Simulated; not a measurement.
**Ti3AlC: a faulty run and its cure**

The input below was meant for crystalline Ti3AlC, with PBE, plane waves and PAW.

```yaml
crystal:
  lattice:
    - [4.16993733, 0.0, 0.0]
    - [0.0, 4.16993733, 0.0]
    - [0.0, 0.0, 4.16993733]
  atoms:
    - { symbol: Ti, position: [0.5757978093, 0.4908979167, -0.0123613544] }
    - { symbol: Ti, position: [0.5090298654, -1.47952e-05, 0.5339048099] }
    - { symbol: Ti, position: [-0.008256396, 0.5160728771, 0.4756598057] }
    - { symbol: Al, position: [0.0045304922, 0.0409901483, -0.0085238969] }
    - { symbol: C, position: [0.4492413257, 0.513408363, 0.5172409384] }
basis:
  ecutwfc: 420
kpoints:
  mp_grid: { grid: [6, 6, 6] }
hamiltonian:
  xc: pbe
scf:
  occupations: { method: gaussian, width: 0.1 }
output:
  forces: true
  stress: true
  eigenvalues: true
relax:
  adjacent_minimum: "off"
  f_tol: 0.005
  max_steps: 1
  cell: { stress_tol: 0.05 }
```

Command:

```bash
dft run input.yaml --threads 1 --pin off --max-ram 2560MiB --backend cpu --events-out ev --progress --plain --runs-dir out
```

From the log (HF is the Harris–Foulkes energy, dr2 the density residual in eV):

```text
Pseudopotential: Ti, paw, valence charge 12, recommended cutoff 420 eV (normal)
Pseudopotential: Al, paw, valence charge 3, recommended cutoff 420 eV (normal)
Pseudopotential: C, paw, valence charge 4, recommended cutoff 420 eV (normal)
Crystal: 5 atoms, lattice volume = 72.508 Å³
Basis set: ecut = 420 eV, 1365 PW (Γ), exchange–correlation on 60×60×60 points (8 copies of the dense FFT grid, shifted against one another)
Bands: 27, of which v1, the nominal top of the filled ones, is band 22 counted from 1 (21 counted from 0)
Symmetry: 1 space group operations
Space group: P1 (ITA 1), of the structure as read, at distance tolerance 4.2e-5 Å
k-points: 112 of 216 (time reversal used)
Initial density: superposition of atomic densities, corrected by the library's trained network
SCF iter   1: HF=-8289.397309 eV  Δρ=6.12e-3  dr2=4.01e-2
SCF iter   2: HF=-8289.392123 eV  Δρ=2.99e-3  dr2=9.18e-3
SCF iter   3: HF=-8289.390890 eV  Δρ=9.09e-4  dr2=8.60e-4
SCF iter   4: HF=-8289.390753 eV  Δρ=2.46e-4  dr2=5.22e-5
   ...
SCF iter   8: HF=-8289.390771 eV  Δρ=1.03e-6  dr2=8.49e-10
SCF iter   9: HF=-8289.390771 eV  Δρ=2.90e-7  dr2=7.42e-11
SCF iter  10: F=-8289.390771 eV  HF=-8289.390771 eV  Δρ=8.42e-8  dr2=4.58e-12
SCF 1 converged in 10 iterations: F = -8289.390771 eV  dr2 = 4.58e-12
relax step   1: F+E_penalty+E_count = -8289.39077051 eV  Δ(F+E_penalty+E_count) = +0.000e0 eV  max|allowed force component| = 2.895e0 eV/Å  Δτ_max = 0.0000 Å  P = +5.075 GPa  Ω = 72.508 Å³  (10 SCF iters, accepted)
Step failed. What follows is not a result of the run: it is the report of the last solve that finished, which converged after 10 SCF iterations.
Free energy (F): -8289.390771 eV
E sigma→0 (E₀):  -8289.381071 eV
Entropy (-TS):   -0.019400 eV (-3.880 meV/atom)
Fermi energy:    12.219602 eV
--- Forces (eV/Å), atoms counted from 1 ---
  atom   1  Ti    -2.63083945     1.02888784     1.73789563
  atom   2  Ti     0.65338143     0.88625807    -1.67656569
  atom   3  Ti    -1.26585538    -0.34152987     0.90551551
  atom   4  Al     0.34781495    -1.04094671     0.35209514
  atom   5  C      2.89549789    -0.53267017    -1.31894069
--- Stress (GPa, compression-positive) ---
        7.867806      -2.303329       3.470232
       -2.303329       3.551491       0.275510
        3.470232       0.275510       3.806793
  P = ⅓ Tr σ = 5.0754 GPa (50.754 kbar)
```

Problem. What is the cause?
A. An unconverged density accepted at the iteration limit
B. An atom left out of the cell, with fixed occupations
C. No spin polarisation on a magnet
D. Cartesian positions typed as fractional ones
E. A relaxation cut at too few steps

Solution. E. Forces or stress still stood over their tolerances at the last step allowed. The cure is more steps.

Fix:

```diff
 relax:
-  max_steps: 1
+  max_steps: 100
```

With the mended input the run converges and gives a pressure of -0.01 GPa, no gap.

The mended run took 4.4 min on 1 thread of Intel(R) Xeon(R) Processor @ 2.50GHz (Skylake/Cascade Lake), on a shared host, peak memory 0.49 GiB.